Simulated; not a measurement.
A first try at a single point of CO2, space group P4_2/mnm, using the program, Python API.

The script, `scf_co2.py`:
```python
import itertools

import dft as az
import matplotlib.pyplot as plt
import numpy as np

vectors = np.array([
    [3.5161, 0.0, 0.0],
    [0.0, 3.5161, 0.0],
    [0.0, 0.0, 4.1043],
])
crystal = (
    az.Lattice.of(vectors)
    .atom('C', (0.0, 0.0, 0.0))
    .atom('C', (0.5, 0.5, 0.5))
    .atom('O', (0.23, 0.23, 0.0))
    .atom('O', (0.27, 0.73, 0.5))
    .atom('O', (0.77, 0.77, 0.0))
    .atom('O', (0.73, 0.27, 0.5))
)

calc = crystal.calculation()
calc = calc.functional('PBEsol')
calc = calc.pseudopotentials('paw')
calc = calc.basis(450)
calc = calc.kpoints(5, 5, 4)
calc = calc.occupations(az.OccupationsMethod.FIXED)
calc = calc.compute(band_table=True, density=True)
calc = calc.band_densities([('v1', 'v1'), ('c1', 'c1')])
res = calc.run(threads=1, pin='off')
rep = res.report

energy = rep['free_energy_ev']
print('CO2: {:.6f} eV = {:.6f} Ry = {:.6f} Ha'.format(energy, energy / 27.211386, energy / 13.605693))
print('Fermi level {:.4f} eV, {} k-points, {} symmetry operations'.format(rep['fermi_energy_ev'], rep['n_kpoints'], rep['n_symmetry_ops']))

terms = rep['components']
print({name: round(terms[name], 3) for name in ('e_kinetic', 'e_hartree', 'e_xc', 'e_local', 'e_nonlocal')})

eps, occ = np.array(rep['eigenvalues_ev']), np.array(rep['occupations'])
wk = np.tile(rep['kweights'], len(eps) // len(rep['kweights']))
print(f'sum of w f eps = {wk @ (eps * occ).sum(axis=1):.4f} eV, reported band energy {rep["components"]["e_band"]:.4f} eV')

field = sum(channel.density_e_per_ang3 for channel in res.density().channels[:2])
fig, ax = plt.subplots(figsize=(4, 3.4))
shown = ax.imshow(np.log10(np.clip(field[:, :, 0].T, 1e-3, None)), origin='lower', extent=(0, 1, 0, 1))
fig.colorbar(shown, label='log10 density (e/A^3)')
ax.set(xlabel='fraction of grid vector 1', ylabel='fraction of grid vector 2')
fig.savefig('density_plane.png', dpi=100)
print(f'plane through the origin: {field[:, :, 0].min():.4f} to {field[:, :, 0].max():.4f} e/A^3')

for name, window in zip(('top filled band', 'lowest empty band'), res.band_densities().windows):
    field = window.outcome.density.channels[0].density_e_per_ang3
    ratio = field.mean() ** 2 / np.mean(field ** 2)
    print(f'{name}: band {window.window.first}, participation ratio {ratio:.3f} of the cell')

rho = res.density()
total = sum(channel.density_e_per_ang3 for channel in rho.channels[:2])
grid_cell = np.asarray(rho.fft_grid_basis) @ res.lattice.cell_ang
mesh = np.stack(np.meshgrid(*[np.arange(n) / n for n in rho.dims], indexing='ij'), axis=-1)
for site in res.lattice.sites:
    offset = mesh - site.position_ang @ np.linalg.inv(grid_cell)
    offset -= offset.round()
    distance = np.min([np.linalg.norm((offset + shift) @ grid_cell, axis=-1) for shift in itertools.product((-1, 0, 1), repeat=3)], axis=0)
    inside = [total[distance < radius].sum() * rho.cell_volume_ang3 / total.size for radius in (0.8, 1.0, 1.2)]
    print(site.symbol, 'electrons within 0.8, 1.0, 1.2 A:', np.round(inside, 2))
```

Running `python scf_co2.py` prints:
```text
CO2: -2732.939004 eV = -100.433657 Ry = -200.867314 Ha
Fermi level 3.8701 eV, 18 k-points, 16 symmetry operations
{'e_kinetic': 884.0, 'e_hartree': 535.162, 'e_xc': -381.74, 'e_local': -1709.165, 'e_nonlocal': 255.429}
sum of w f eps = -146.0880 eV, reported band energy -146.0880 eV
plane through the origin: 0.0381 to 7.7914 e/A^3
top filled band: band 16, participation ratio 0.155 of the cell
lowest empty band: band 17, participation ratio 0.242 of the cell
C electrons within 0.8, 1.0, 1.2 A: [3.12 5.4  8.13]
C electrons within 0.8, 1.0, 1.2 A: [3.1  5.42 8.27]
O electrons within 0.8, 1.0, 1.2 A: [5.14 6.38 7.35]
O electrons within 0.8, 1.0, 1.2 A: [5.13 6.37 7.35]
O electrons within 0.8, 1.0, 1.2 A: [5.14 6.38 7.35]
O electrons within 0.8, 1.0, 1.2 A: [5.13 6.37 7.35]
```

The script ran to its end, but the result can't be trusted. Why?

The fault: the factors for rydberg and hartree are swapped. The change:

`scf_co2.py`
```python
import itertools

import dft as az
import matplotlib.pyplot as plt
import numpy as np

vectors = np.array([
    [3.5161, 0.0, 0.0],
    [0.0, 3.5161, 0.0],
    [0.0, 0.0, 4.1043],
])
crystal = (
    az.Lattice.of(vectors)
    .atom('C', (0.0, 0.0, 0.0))
    .atom('C', (0.5, 0.5, 0.5))
    .atom('O', (0.23, 0.23, 0.0))
    .atom('O', (0.27, 0.73, 0.5))
    .atom('O', (0.77, 0.77, 0.0))
    .atom('O', (0.73, 0.27, 0.5))
)

calc = crystal.calculation()
calc = calc.functional('PBEsol')
calc = calc.pseudopotentials('paw')
calc = calc.basis(450)
calc = calc.kpoints(5, 5, 4)
calc = calc.occupations(az.OccupationsMethod.FIXED)
calc = calc.compute(band_table=True, density=True)
calc = calc.band_densities([('v1', 'v1'), ('c1', 'c1')])
res = calc.run(threads=1, pin='off')
rep = res.report

energy = rep['free_energy_ev']
print('CO2: {:.6f} eV = {:.6f} Ry = {:.6f} Ha'.format(energy, energy / 13.605693, energy / 27.211386))
print('Fermi level {:.4f} eV, {} k-points, {} symmetry operations'.format(rep['fermi_energy_ev'], rep['n_kpoints'], rep['n_symmetry_ops']))

terms = rep['components']
print({name: round(terms[name], 3) for name in ('e_kinetic', 'e_hartree', 'e_xc', 'e_local', 'e_nonlocal')})

eps, occ = np.array(rep['eigenvalues_ev']), np.array(rep['occupations'])
wk = np.tile(rep['kweights'], len(eps) // len(rep['kweights']))
print(f'sum of w f eps = {wk @ (eps * occ).sum(axis=1):.4f} eV, reported band energy {rep["components"]["e_band"]:.4f} eV')

field = sum(channel.density_e_per_ang3 for channel in res.density().channels[:2])
fig, ax = plt.subplots(figsize=(4, 3.4))
shown = ax.imshow(np.log10(np.clip(field[:, :, 0].T, 1e-3, None)), origin='lower', extent=(0, 1, 0, 1))
fig.colorbar(shown, label='log10 density (e/A^3)')
ax.set(xlabel='fraction of grid vector 1', ylabel='fraction of grid vector 2')
fig.savefig('density_plane.png', dpi=100)
print(f'plane through the origin: {field[:, :, 0].min():.4f} to {field[:, :, 0].max():.4f} e/A^3')

for name, window in zip(('top filled band', 'lowest empty band'), res.band_densities().windows):
    field = window.outcome.density.channels[0].density_e_per_ang3
    ratio = field.mean() ** 2 / np.mean(field ** 2)
    print(f'{name}: band {window.window.first}, participation ratio {ratio:.3f} of the cell')

rho = res.density()
total = sum(channel.density_e_per_ang3 for channel in rho.channels[:2])
grid_cell = np.asarray(rho.fft_grid_basis) @ res.lattice.cell_ang
mesh = np.stack(np.meshgrid(*[np.arange(n) / n for n in rho.dims], indexing='ij'), axis=-1)
for site in res.lattice.sites:
    offset = mesh - site.position_ang @ np.linalg.inv(grid_cell)
    offset -= offset.round()
    distance = np.min([np.linalg.norm((offset + shift) @ grid_cell, axis=-1) for shift in itertools.product((-1, 0, 1), repeat=3)], axis=0)
    inside = [total[distance < radius].sum() * rho.cell_volume_ang3 / total.size for radius in (0.8, 1.0, 1.2)]
    print(site.symbol, 'electrons within 0.8, 1.0, 1.2 A:', np.round(inside, 2))
```

The mended script runs so:

```console
$ python scf_co2.py
CO2: -2732.939004 eV = -200.867314 Ry = -100.433657 Ha
Fermi level 3.8701 eV, 18 k-points, 16 symmetry operations
{'e_kinetic': 884.0, 'e_hartree': 535.162, 'e_xc': -381.74, 'e_local': -1709.165, 'e_nonlocal': 255.429}
sum of w f eps = -146.0880 eV, reported band energy -146.0880 eV
plane through the origin: 0.0381 to 7.7914 e/A^3
top filled band: band 16, participation ratio 0.155 of the cell
lowest empty band: band 17, participation ratio 0.242 of the cell
C electrons within 0.8, 1.0, 1.2 A: [3.12 5.4  8.13]
C electrons within 0.8, 1.0, 1.2 A: [3.1  5.42 8.27]
O electrons within 0.8, 1.0, 1.2 A: [5.14 6.38 7.35]
O electrons within 0.8, 1.0, 1.2 A: [5.13 6.37 7.35]
O electrons within 0.8, 1.0, 1.2 A: [5.14 6.38 7.35]
O electrons within 0.8, 1.0, 1.2 A: [5.13 6.37 7.35]
```

Notes:
- Total energies depend on the potentials; only differences at equal settings carry meaning. A total without «per atom» is that of the cell as typed.
- The energy terms are those on the plane-wave grid, with the one-centre PAW part apart; the terms shown are only some of the summands, so they needn't add up to F.
- With fixed filling the reported Fermi level is the top filled level among the k-points of the SCF.
- Only differences from the Fermi energy are physical; the zero of the scale is a convention.
- The fields are valence quantities on the plane-wave grid; their values near the nuclei depend on the potentials.
- The structure is a deposited one; some such entries were measured under pressure or heat, so a shift against it needn't be the functional's error alone.
- Gaps and levels are Kohn-Sham values on a finite set of k-points.
- Run time: 2.9 s on 1 thread of Arm Neoverse V1 (shared host), peak memory 0.38 GiB.

(Lines on the test bed's own set-up are left out of the output.)
